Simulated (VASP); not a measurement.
The system is CdIn3.

```
Cd In
1.0
     0.00000    3.72554    3.72554
     3.72554    0.00000    3.72554
     3.72554    3.72554    0.00000
Cd In
1 3
Direct
  0.00000 0.00000 0.00000
  0.25000 0.25000 0.25000
  0.75000 0.75000 0.75000
  0.50000 0.50000 0.50000
```

The cell comes from a database or a generator and needn't be the stable form of this composition.

```yaml
Program: VASP 6.6.1
Task: relaxation of cell and atoms
Functional: PBE
Potentials_or_basis: VASP PAW PBE potentials, release 64 (Cd, In_d)
Cutoff: 600 eV
k_mesh: 5 × 5 × 5
Occupations: methfessel-paxton, width 0.1 eV
Spin: no spin polarisation
```

At the start: pressure 1.5 GPa; volume 25.85 Å³/atom.

Task: How do energy, volume and symmetry change on relaxing?

Result: Over 3 steps the energy falls by 5.4 meV/atom and the volume is 27.05 Å³/atom (+4.6 %); space group Fm-3m (No. 225, to 0.05 Å).

The path:
```
step  energy change (eV)  largest force (eV/Å)  pressure (GPa)  volume (Å³)
   1              0.0000                0.0000            1.52       103.42
   2             -0.0206                0.0000            0.29       107.14
   3             -0.0215                0.0000           -0.01       108.18
```

Final structure:
```cif
data_structure
_symmetry_space_group_name_H-M 'P 1'
_symmetry_Int_Tables_number 1
_cell_length_a 5.3484
_cell_length_b 5.3484
_cell_length_c 5.3484
_cell_angle_alpha 60.000
_cell_angle_beta 60.000
_cell_angle_gamma 60.000
_cell_volume 108.18
loop_
_atom_site_label
_atom_site_type_symbol
_atom_site_fract_x
_atom_site_fract_y
_atom_site_fract_z
_atom_site_occupancy
Cd1 Cd 0.00000 0.00000 0.00000 1
In1 In 0.25000 0.25000 0.25000 1
In2 In 0.75000 0.75000 0.75000 1
In3 In 0.50000 0.50000 0.50000 1
```

Time and hardware: the PBE cell relaxation behind this (4 atoms in its input) took 86 s of wall time on one MPI rank of Intel Xeon Platinum 8375C (Ice Lake). Launch command: `mpirun -np 1 vasp_std > vasp.out`. The host was shared with other jobs, which can slow a run.
